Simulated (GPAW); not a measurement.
# Fe (Im-3m) in GPAW: settings compared

One crystal, Fe, is run at these levels: LDA+U, PBEsol+D3, PBEsol+D4, LDA; tasks: band structure, equation of state.

All numbers are computed with GPAW 26.7.0; they aren't measurements. Logs are shortened: lines on timing, memory, paths and dates and some standing lists are left out, and cuts for length are marked. The log counts tension as positive stress, the text compression.

### Step 1. The structure

The structure is cubic, space group Im-3m (No. 229). The conventional cell has a = 2.886 Å, b = 2.886 Å, c = 2.886 Å, α = 90.00°, β = 90.00°, γ = 90.00°. Around Fe (site symmetry m-3m) lie 8 Fe at 2.50 Å.

### Step 2. Band structure, LDA+U, collinear spin, ferromagnetic start

Contents of run.py:

```python
from ase import Atoms
from ase.dft.bandgap import bandgap
from ase.io import write
from ase.units import GPa
from gpaw import GPAW, PW

atoms = Atoms(['Fe'],
              cell=[[-1.443, 1.443, 1.443],
                    [1.443, -1.443, 1.443],
                    [1.443, 1.443, -1.443]],
              scaled_positions=[[0.0, 0.0, 0.0]],
              pbc=True)
atoms.set_initial_magnetic_moments([3.0])

calc = GPAW(mode=PW(600),
            xc='LDA',
            kpts={'size': (10, 10, 10), 'gamma': True},
            occupations={'name': 'fermi-dirac', 'width': 0.05},
            setups={'Fe': ':d,4.0'},
            nbands=12,
            convergence={'density': 1e-05, 'energy': 1e-05},
            maxiter=150,
            txt='gpaw.txt')
atoms.calc = calc
energy = atoms.get_potential_energy()
forces = atoms.get_forces()
stress = atoms.get_stress()
calc.write('gs.gpw')
write('result.traj', atoms)
print(f'Energy: {energy:.6f} eV')
print('Forces (eV/A):')
print(forces.round(4))
print('Stress (GPa):', (stress / GPa).round(3))
print('Moments:', calc.get_magnetic_moments().round(3))
print('Fermi level:', round(calc.get_fermi_level(), 4), 'eV')
print(f'Gap: {bandgap(calc)[0]:.4f} eV, direct: {bandgap(calc, direct=True)[0]:.4f} eV')

path = atoms.cell.bandpath('GHNGPH,PN', npoints=60, eps=1e-4)
bs_calc = calc.fixed_density(kpts=path, symmetry='off', nbands=19,
                             convergence={'bands': 'CBM+6.0', 'eigenstates': 1e-6}, txt='bands.txt')
bs = bs_calc.band_structure()
bs.write('bs.json')
print(f'Gap on the path: {bandgap(bs_calc)[0]:.4f} eV')
```

Potentials or basis: the program's PAW data sets (release 1.2.1) made for this functional, pw.

Command:

```console
$ OMP_NUM_THREADS=1 python run.py
```

gpaw.txt:

```text
__  _  _
 | _ |_)|_||  |
 |__||  | ||/\| - 26.7.0

Input parameters:
  mode=PW(ecut=600.0),
  convergence={'density': 1e-05, 'energy': 1e-05},
  kpts=MonkhorstPack(size=(10, 10, 10), gamma=True),
  maxiter=150,
  nbands=12,
  occupations=Occupations(name='fermi-dirac', width=0.05),
  setups={'Fe': ':d,4.0'},
  xc=XC(name='LDA')

Diagonalizing LCAO Hamiltonian
Converting LCAO to pw mode

       Fe

Atoms  # Å, Bohr magnetons
|   | symbol |        x |        y |        z |    initial magnetic moments |
|---|--------|----------|----------|----------|-----------------------------|
| 0 |     Fe | 0.000000 | 0.000000 | 0.000000 | ( 0.0000,  0.0000,  3.0000) |

Unit cell  # Å
| periodic |         x |         y |         z |  lengths |     angles |
|----------|-----------|-----------|-----------|----------|------------|
|      yes | -1.443000 |  1.443000 |  1.443000 | 2.499349 | 109.471221 |
|      yes |  1.443000 | -1.443000 |  1.443000 | 2.499349 | 109.471221 |
|      yes |  1.443000 |  1.443000 | -1.443000 | 2.499349 | 109.471221 |

Number of symmetries: 48
Symmetry operations  # r_c * U_cc + t_c -> r_c
|    | kind |            matrix            |
|----|------|------------------------------|
|  0 |  σ   |  1, 1, 1,  0, 0,-1,  0,-1, 0 |
|  1 |  C4  |  1, 1, 1,  0, 0,-1, -1, 0, 0 |
|  2 |  C2  |  1, 1, 1,  0,-1, 0,  0, 0,-1 |
|  3 |  S6  |  1, 1, 1,  0,-1, 0, -1, 0, 0 |
|  4 |  S6  |  1, 1, 1, -1, 0, 0,  0, 0,-1 |
|  5 |  C4  |  1, 1, 1, -1, 0, 0,  0,-1, 0 |
|  6 |  E   |  1, 0, 0,  0, 1, 0,  0, 0, 1 |
|  7 |  σ   |  1, 0, 0,  0, 1, 0, -1,-1,-1 |
|  8 |  σ   |  1, 0, 0,  0, 0, 1,  0, 1, 0 |
|  9 |  C3  |  1, 0, 0,  0, 0, 1, -1,-1,-1 |
| 10 |  C3  |  1, 0, 0, -1,-1,-1,  0, 1, 0 |
| 11 |  σ   |  1, 0, 0, -1,-1,-1,  0, 0, 1 |
| 12 |  σ   |  0, 1, 0,  1, 0, 0,  0, 0, 1 |
| 13 |  C2  |  0, 1, 0,  1, 0, 0, -1,-1,-1 |
| 14 |  C3  |  0, 1, 0,  0, 0, 1,  1, 0, 0 |
| 15 |  S4  |  0, 1, 0,  0, 0, 1, -1,-1,-1 |
| 16 |  S4  |  0, 1, 0, -1,-1,-1,  1, 0, 0 |
| 17 |  C3  |  0, 1, 0, -1,-1,-1,  0, 0, 1 |
| 18 |  C3  |  0, 0, 1,  1, 0, 0,  0, 1, 0 |
| 19 |  S4  |  0, 0, 1,  1, 0, 0, -1,-1,-1 |
| 20 |  σ   |  0, 0, 1,  0, 1, 0,  1, 0, 0 |
| 21 |  C3  |  0, 0, 1,  0, 1, 0, -1,-1,-1 |
| 22 |  C2  |  0, 0, 1, -1,-1,-1,  1, 0, 0 |
| 23 |  S4  |  0, 0, 1, -1,-1,-1,  0, 1, 0 |
| 24 |  C4  |  0, 0,-1,  1, 1, 1,  0,-1, 0 |
| 25 |  σ   |  0, 0,-1,  1, 1, 1, -1, 0, 0 |
| 26 |  S6  |  0, 0,-1,  0,-1, 0,  1, 1, 1 |
| 27 |  C2  |  0, 0,-1,  0,-1, 0, -1, 0, 0 |
| 28 |  C4  |  0, 0,-1, -1, 0, 0,  1, 1, 1 |
| 29 |  S6  |  0, 0,-1, -1, 0, 0,  0,-1, 0 |
| 30 |  S6  |  0,-1, 0,  1, 1, 1,  0, 0,-1 |
| 31 |  C4  |  0,-1, 0,  1, 1, 1, -1, 0, 0 |
| 32 |  C4  |  0,-1, 0,  0, 0,-1,  1, 1, 1 |
| 33 |  S6  |  0,-1, 0,  0, 0,-1, -1, 0, 0 |
| 34 |  σ   |  0,-1, 0, -1, 0, 0,  1, 1, 1 |
| 35 |  C2  |  0,-1, 0, -1, 0, 0,  0, 0,-1 |
| 36 |  C2  | -1, 0, 0,  1, 1, 1,  0, 0,-1 |
| 37 |  S6  | -1, 0, 0,  1, 1, 1,  0,-1, 0 |
| 38 |  S6  | -1, 0, 0,  0, 0,-1,  1, 1, 1 |
| 39 |  C2  | -1, 0, 0,  0, 0,-1,  0,-1, 0 |
| 40 |  C2  | -1, 0, 0,  0,-1, 0,  1, 1, 1 |
| 41 |  i   | -1, 0, 0,  0,-1, 0,  0, 0,-1 |
| 42 |  S4  | -1,-1,-1,  1, 0, 0,  0, 1, 0 |
| 43 |  C3  | -1,-1,-1,  1, 0, 0,  0, 0, 1 |
| 44 |  C3  | -1,-1,-1,  0, 1, 0,  1, 0, 0 |
| 45 |  σ   | -1,-1,-1,  0, 1, 0,  0, 0, 1 |
| 46 |  S4  | -1,-1,-1,  0, 0, 1,  1, 0, 0 |
| 47 |  C2  | -1,-1,-1,  0, 0, 1,  0, 1, 0 |

BZ-sampling:
  Number of BZ points: 1000
  Number of IBZ points: 47

  Monkhorst-Pack size: [10, 10, 10]
  Monkhorst-Pack shift: [0.05, 0.05, 0.05]

K-points  # in reciprocal-cell coordinates
|     |                                coordinates |     weight |
|-----|--------------------------------------------|------------|
|   0 | (  0.00000000,   0.00000000,   0.00000000) | 0.00100000 |
|   1 | (  0.10000000,   0.00000000,   0.00000000) | 0.01200000 |
|   2 | (  0.10000000,   0.10000000,  -0.10000000) | 0.00600000 |
|   3 | (  0.20000000,   0.00000000,  -0.10000000) | 0.02400000 |
|   4 | (  0.20000000,   0.00000000,   0.00000000) | 0.01200000 |
|   5 | (  0.20000000,   0.10000000,  -0.10000000) | 0.02400000 |
|   6 | (  0.20000000,   0.20000000,  -0.20000000) | 0.00600000 |
|   7 | (  0.30000000,  -0.10000000,  -0.10000000) | 0.00800000 |
|   8 | (  0.30000000,   0.00000000,  -0.10000000) | 0.04800000 |
|   9 | (  0.30000000,   0.00000000,   0.00000000) | 0.01200000 |
| ... |                                            |            |
|  46 | (  0.50000000,   0.50000000,   0.50000000) | 0.00100000 |

Plane wave coefficients: 418
Cutoff: 600.0 eV

Spin-components: 2 (collinear spins)
Bands:           12
Projectors:      6
Spin-degeneracy: 1
Datatype:        complex128

Parallelization:
  kpt:    1
  domain: 1
  band:   1

Density:
  Valence electrons: 8.0
  Components: 2
  Grid points: [15 15 15]
  Charge: 0.0  # |e|

Potential:
  Grid points: [15 15 15]

species:
  Fe:
    name:    Iron
    Z:       26.0
    valence: 8
    core:    18
    charge:  0.0  # [|e|]
    Hubbard: {U: 4.0,  # eV
              l: 2,
              scale: True}
    compensation charges:
      type: gauss
      rc: 0.33  # [Å]
      lmax: 2
    cutoffs:
      filter: 2.06  # [Å]
      core: 2.67  # [Å]
    projectors
    | kind |    occ | energy [eV] | rcut [Å] |
    |------|--------|-------------|----------|
    |   4s |  2.000 |      -5.481 |    1.164 |
    |   4p |  0.000 |      -1.431 |    1.058 |
    |   3d |  6.000 |      -7.753 |    1.058 |
    |    s |        |      21.730 |    1.164 |
    |    p |        |      25.780 |    1.058 |
    |    d |        |      19.459 |    1.058 |

    Using partial waves for Fe as LCAO basis

Reference energy: -34557.939371  # eV

eigensolver:
  PPCG
  Converge bands: occupied
  niter=2

density mixing:
  MSR1-Mixer
  Pratt-step length: 0.05
  Maximum mixing coefficient: 0.75
  Old densities: 10
  SVD Regularization: 0.005
  Good broyden scale: 1.0
  Trust region scale: 1.0
  Backstep threshold: 4.0
  History deletion threshold: 6.0
  Fourier metric: weight=20.0, sigma=0.015

occupation numbers:
  Fermi-Dirac:
    width: 0.0500  # eV

poisson solver:
  ecut: 4800.0  # eV

xc functional:
  name: None

convergence criteria:
- Maximum integral of absolute [dens]ity change: 1e-05 electrons / valence electron
- Maximum [total energy] change in last 3 cyles: 1e-05 eV / valence electron
- Maximum integral of absolute [eigenst]ate change: 4e-08 eV^2 / valence electron
maximum number of iterations: 150

SCF iterations
|iter     | |      energy | eigst |  dens |  magmom |
|---------|-|-------------|-------|-------|---------|
|iter:   1| |   -7.088471 | +0.17 |       |  +3.0047|
|iter:   2| |   -7.113017 | -1.73 | -0.95 |  +2.9999|
|iter:   3| |   -7.331468 | -1.51 | -0.97 |  +2.8731|
|iter:   4| |   -7.355770 | -2.69 | -1.43 |  +2.8335|
|iter:   5| |   -7.356797 | -3.08 | -1.83 |  +2.8223|
|iter:   6| |   -7.356910 | -4.53 | -2.30 |  +2.8254|
|iter:   7| |   -7.356930 | -5.90 | -3.06 |  +2.8264|
|iter:   8| |   -7.356934c| -6.04 | -3.41 |  +2.8264|
|iter:   9| |   -7.356934c| -7.49c| -3.87 |  +2.8260|
|iter:  10| |   -7.356933c| -7.58c| -4.13 |  +2.8257|
|iter:  11| |   -7.356933c| -9.05c| -5.30c|  +2.8257|

Converged in 11 steps
Energy contributions relative to reference atoms: (reference = -34557.939371)

Energy contributions:
  Kinetic:          16.238522
  Coulomb:         -13.273803
  Zero:              0.013597
  External:          0.000000
  Xc:              -10.332430
  Entropy:          -0.005637
  Spinorbit:         0.000000
  ----------------------------
  Free energy:      -7.359751
  Extrapolated:     -7.356933

dipole moment: (-3.539947, -3.539947, -3.539947)  # |e|*Ang

Total magnetic moment: (0.000000, 0.000000, 2.825701)

Local magnetic moments
|        x |        y |        z |
|----------|----------|----------|
| 0.000000 | 0.000000 | 3.008689 |  # Fe   0

Fermi level: 9.512
Eigenvalues  # (at kpt = [0.000, 0.000, 0.000])
| band index |      eig [eV] | occ [0-1] |      eig [eV] | occ [0-1] |
|------------|---------------|-----------|---------------|-----------|
|          0 |         0.757 |     1.000 |         0.947 |     1.000 |
|          1 |         4.842 |     1.000 |         9.952 |     0.000 |
|          2 |         4.842 |     1.000 |         9.952 |     0.000 |
|          3 |         4.842 |     1.000 |         9.952 |     0.000 |
|          4 |         5.972 |     1.000 |        12.348 |     0.000 |
|          5 |         5.972 |     1.000 |        12.348 |     0.000 |
|          6 |        17.340 |     0.000 |        19.995 |     0.000 |
|          7 |        17.340 |     0.000 |        19.995 |     0.000 |
|          8 |        17.340 |     0.000 |        19.995 |     0.000 |
|          9 |        33.594 |     0.000 |        33.363 |     0.000 |
|         10 |        33.594 |     0.000 |        33.363 |     0.000 |
|         11 |        33.594 |     0.000 |        33.363 |     0.000 |

No gap
No difference between direct/indirect transitions

Forces  # eV/Ang
|       x |       y |       z |
|---------|---------|---------|
| 0.00000 | 0.00000 | 0.00000 |  # Fe   0

Stress tensor  # eV/Ang^3
|        x |        y |        z |
|----------|----------|----------|
| 0.025954 | 0.000000 | 0.000000 |
| 0.000000 | 0.025954 | 0.000000 |
| 0.000000 | 0.000000 | 0.025954 |

# Writing to gs.gpw (mode='')
```

Wall time 11 s (1 thread of Intel Xeon 6985P-C at 2.30GHz (Granite Rapids), shared host); peak memory 0.17 GiB.

Results:

```
Free energy             : -7.3598 eV
Pressure                : -4.2 GPa
Band gap along the path : none (metal or under the smearing width)
Net moment              : 2.83 μB per cell
Site moments            : Fe +3.01 μB
```

Levels at the corners of the path, in eV from the Fermi level:
Spin up:
```csv
point,band 3,band 4,band 5,band 6,band 7
Γ,-4.67,-4.67,-3.54,-3.54,7.83
H,-2.53,-2.53,-2.53,7.70,7.70
N,-3.50,-3.40,-2.30,-0.09,5.55
Γ,-4.67,-4.67,-3.54,-3.54,7.83
P,-5.20,-3.38,-3.38,7.11,7.11
H,-2.53,-2.53,-2.53,7.70,7.70
P,-5.20,-3.38,-3.38,7.11,7.11
N,-3.50,-3.40,-2.30,-0.09,5.55
```
Spin down:
| point | band 1 | band 2 | band 3 | band 4 | band 5 |
| --- | --- | --- | --- | --- | --- |
| Γ | -8.57 | 0.44 | 0.44 | 0.44 | 2.84 |
| H | -2.14 | -2.14 | 3.19 | 3.19 | 3.19 |
| N | -3.23 | -0.90 | 0.02 | 2.60 | 3.13 |
| Γ | -8.57 | 0.44 | 0.44 | 0.44 | 2.84 |
| P | -1.39 | -1.39 | -1.39 | 3.19 | 3.19 |
| H | -2.14 | -2.14 | 3.19 | 3.19 | 3.19 |
| P | -1.39 | -1.39 | -1.39 | 3.19 | 3.19 |
| N | -3.23 | -0.90 | 0.02 | 2.60 | 3.13 |

Caveat: the U is typed as a test and isn't derived for this compound. The state reached can hang on the start; a lower one may exist.

### Step 3. Equation of state, PBEsol+D3, collinear spin, ferromagnetic start

Contents of run.py:

```python
import spglib
from ase import Atoms
from ase.calculators.mixing import SumCalculator
from ase.eos import EquationOfState
from ase.io import Trajectory, read
from ase.units import GPa
from dftd3.ase import DFTD3
from gpaw import GPAW, PW, setup_paths

setup_paths.insert(0, '.')

atoms = read('Fe.cif')
cell, positions, numbers = spglib.find_primitive(
    (atoms.cell[:], atoms.get_scaled_positions(), atoms.numbers), symprec=1e-4)
atoms = Atoms(numbers, cell=cell, scaled_positions=positions, pbc=True)
atoms.set_initial_magnetic_moments([3.0])

traj = Trajectory('eos.traj', 'w')
volumes, energies = [], []
for x in [0.94, 0.96, 0.98, 1.0, 1.02, 1.04, 1.06]:
    a = atoms.copy()
    a.set_cell(atoms.cell * x**(1 / 3), scale_atoms=True)
    calc = GPAW(mode=PW(600),
                xc='PBEsol',
                kpts={'size': (10, 10, 10), 'gamma': True},
                occupations={'name': 'fermi-dirac', 'width': 0.05},
                nbands=12,
                convergence={'density': 1e-05, 'energy': 1e-05},
                maxiter=150,
                txt=f'eos-{x:.2f}.txt')
    a.calc = SumCalculator([calc, DFTD3(method='pbesol', damping='d3zero')])
    energies.append(a.get_potential_energy())
    volumes.append(a.get_volume())
    p = -a.get_stress()[:3].mean() / GPa
    calc.write(f'eos-{x:.2f}.gpw')
    traj.write(a)
    print(f'{x:.2f} {volumes[-1]:10.4f} A^3 {energies[-1]:14.6f} eV {p:9.3f} GPa', flush=True)

v0, e0, B = EquationOfState(volumes, energies, eos='birchmurnaghan').fit()
print(f'V0 = {v0:.4f} A^3, E0 = {e0:.6f} eV, B0 = {B / GPa:.2f} GPa')
```

Contents of Fe.cif:

```cif
data_Fe
_cell_length_a 2.88600000
_cell_length_b 2.88600000
_cell_length_c 2.88600000
_cell_angle_alpha 90.00000000
_cell_angle_beta 90.00000000
_cell_angle_gamma 90.00000000
_space_group_name_H-M_alt 'Im-3m'
_space_group_name_Hall '-I 4 2 3'
_space_group_IT_number 229
loop_
_space_group_symop_operation_xyz
'x,y,z'
'-x,-y,-z'
'-y,x,z'
'y,-x,-z'
'-x,-y,z'
'x,y,-z'
'y,-x,z'
'-y,x,-z'
'x,-y,-z'
'-x,y,z'
'-y,-x,-z'
'y,x,z'
'-x,y,-z'
'x,-y,z'
'y,x,-z'
'-y,-x,z'
'z,x,y'
'-z,-x,-y'
'z,-y,x'
'-z,y,-x'
'z,-x,-y'
'-z,x,y'
'z,y,-x'
'-z,-y,x'
'-z,x,-y'
'z,-x,y'
'-z,-y,-x'
'z,y,x'
'-z,-x,y'
'z,x,-y'
'-z,y,x'
'z,-y,-x'
'y,z,x'
'-y,-z,-x'
'x,z,-y'
'-x,-z,y'
'-y,z,-x'
'y,-z,x'
'-x,z,y'
'x,-z,-y'
'-y,-z,x'
'y,z,-x'
'-x,-z,-y'
'x,z,y'
'y,-z,-x'
'-y,z,x'
'x,-z,y'
'-x,z,-y'
'x+1/2,y+1/2,z+1/2'
'-x+1/2,-y+1/2,-z+1/2'
'-y+1/2,x+1/2,z+1/2'
'y+1/2,-x+1/2,-z+1/2'
'-x+1/2,-y+1/2,z+1/2'
'x+1/2,y+1/2,-z+1/2'
'y+1/2,-x+1/2,z+1/2'
'-y+1/2,x+1/2,-z+1/2'
'x+1/2,-y+1/2,-z+1/2'
'-x+1/2,y+1/2,z+1/2'
'-y+1/2,-x+1/2,-z+1/2'
'y+1/2,x+1/2,z+1/2'
'-x+1/2,y+1/2,-z+1/2'
'x+1/2,-y+1/2,z+1/2'
'y+1/2,x+1/2,-z+1/2'
'-y+1/2,-x+1/2,z+1/2'
'z+1/2,x+1/2,y+1/2'
'-z+1/2,-x+1/2,-y+1/2'
'z+1/2,-y+1/2,x+1/2'
'-z+1/2,y+1/2,-x+1/2'
'z+1/2,-x+1/2,-y+1/2'
'-z+1/2,x+1/2,y+1/2'
'z+1/2,y+1/2,-x+1/2'
'-z+1/2,-y+1/2,x+1/2'
'-z+1/2,x+1/2,-y+1/2'
'z+1/2,-x+1/2,y+1/2'
'-z+1/2,-y+1/2,-x+1/2'
'z+1/2,y+1/2,x+1/2'
'-z+1/2,-x+1/2,y+1/2'
'z+1/2,x+1/2,-y+1/2'
'-z+1/2,y+1/2,x+1/2'
'z+1/2,-y+1/2,-x+1/2'
'y+1/2,z+1/2,x+1/2'
'-y+1/2,-z+1/2,-x+1/2'
'x+1/2,z+1/2,-y+1/2'
'-x+1/2,-z+1/2,y+1/2'
'-y+1/2,z+1/2,-x+1/2'
'y+1/2,-z+1/2,x+1/2'
'-x+1/2,z+1/2,y+1/2'
'x+1/2,-z+1/2,-y+1/2'
'-y+1/2,-z+1/2,x+1/2'
'y+1/2,z+1/2,-x+1/2'
'-x+1/2,-z+1/2,-y+1/2'
'x+1/2,z+1/2,y+1/2'
'y+1/2,-z+1/2,-x+1/2'
'-y+1/2,z+1/2,x+1/2'
'x+1/2,-z+1/2,y+1/2'
'-x+1/2,z+1/2,-y+1/2'
loop_
_atom_site_label
_atom_site_type_symbol
_atom_site_symmetry_multiplicity
_atom_site_Wyckoff_symbol
_atom_site_fract_x
_atom_site_fract_y
_atom_site_fract_z
_atom_site_occupancy
Fe1 Fe 2 a 0.0000000000 0.0000000000 0.0000000000 1
```

Potentials or basis: PAW data sets generated in the run's folder for this functional, pw.

Command:

```console
$ gpaw-setup -f PBEsol Fe
$ OMP_NUM_THREADS=1 python run.py
```

Wall time 50 s (1 thread of Intel Xeon 6985P-C at 2.30GHz (Granite Rapids), shared host); peak memory 0.19 GiB.

It converged, with:

```
Equilibrium volume : 10.88 Å³/atom (rough: see the caveat)
Bulk modulus       : 340 GPa (rough)
```

Energy against volume, from the lowest point:
```
volume (Å³/atom)  energy (meV/atom)
          11.298               0.00
          11.538              19.92
          11.778              45.64
          12.019              76.19
          12.259             110.48
          12.499             147.30
          12.740             185.60
```

Caveat: the fit is doubtful: noisy points or a state that changes with volume; the minimum lies near or beyond the end of the volumes run.

(Continued in part 2 of 3.)
